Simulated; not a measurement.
Geometry optimisation: input, command and trajectory.

```yaml
crystal:
  lattice:
    - [3.1295777045, 0.0, 0.0]
    - [-1.5647888523, 2.7102937952, 0.0]
    - [0.0, 0.0, 5.1909728965]
  atoms:
    - { symbol: B, position: [0.6666666667, 0.3333333333, 0.5004455754] }
    - { symbol: B, position: [0.3333333333, 0.6666666667, 0.0004455754] }
    - { symbol: P, position: [0.6666666667, 0.3333333333, 0.8745544246] }
    - { symbol: P, position: [0.3333333333, 0.6666666667, 0.3745544246] }
basis:
  ecutwfc: 420
kpoints:
  mp_grid: { grid: [12, 12, 6] }
hamiltonian:
  xc: pbe
scf:
  occupations: { method: gaussian, width: 0.02 }
output:
  forces: true
  stress: true
  eigenvalues: true
relax:
  adjacent_minimum: "off"
  f_tol: 0.008
  max_steps: 50
  cell: { stress_tol: 0.08, p_target: 12.0 }
```

```bash
dft run input.yaml --threads 1 --pin off --max-ram 2560MiB --backend cpu --events-out ev --progress --plain --runs-dir out
```

Computed with DFT PBE, scalar-relativistic, plane waves, PAW.

Of 4 frames 3 are shown, positions in Å and forces in eV/Å; the SCF threshold varies from step to step. Steps run on the plane waves of an earlier cell, with a Pulay correction in the pressure. The basis is chosen afresh for the last frame, the zero of the energies, and at times for earlier ones too; energy and pressure step there, also at an unchanged geometry. The relaxation lowers the enthalpy F + PV at the target pressure, so the free energy itself can rise.

```xyz
4
Lattice="3.1296 0.0000 0.0000 -1.5648 2.7103 0.0000 0.0000 0.0000 5.1910" Properties=species:S:1:pos:R:3:forces:R:3 pbc="T T T" step=1 free_energy_over_end_meV_per_atom=0.74 pressure_GPa=12.19
B     1.5648    0.9034    2.5978    0.0000    0.0000    0.0282
B     0.0000    1.8069    0.0023    0.0000    0.0000    0.0282
P     1.5648    0.9034    4.5398    0.0000    0.0000   -0.0282
P     0.0000    1.8069    1.9443    0.0000    0.0000   -0.0282
4
Lattice="3.1289 0.0000 0.0000 -1.5644 2.7097 0.0000 0.0000 0.0000 5.1960" Properties=species:S:1:pos:R:3:forces:R:3 pbc="T T T" step=2 free_energy_over_end_meV_per_atom=0.30 pressure_GPa=12.08
B     1.5644    0.9032    2.6012    0.0000    0.0000    0.0044
B     0.0000    1.8065    0.0032    0.0000    0.0000    0.0044
P     1.5644    0.9032    4.5433    0.0000    0.0000   -0.0043
P     0.0000    1.8065    1.9453    0.0000    0.0000   -0.0043
4
Lattice="3.1299 0.0000 0.0000 -1.5649 2.7106 0.0000 0.0000 0.0000 5.1945" Properties=species:S:1:pos:R:3:forces:R:3 pbc="T T T" step=4 free_energy_over_end_meV_per_atom=0.00 pressure_GPa=12.01
B     1.5649    0.9035    2.6003    0.0000    0.0000    0.0026
B     0.0000    1.8070    0.0031    0.0000    0.0000    0.0026
P     1.5649    0.9035    4.5421    0.0000    0.0000   -0.0026
P     0.0000    1.8070    1.9449    0.0000    0.0000   -0.0026
```

It took 16 s on 1 thread of Intel(R) Xeon(R) Platinum 8488C (Sapphire Rapids) (shared host), peak memory 0.41 GiB.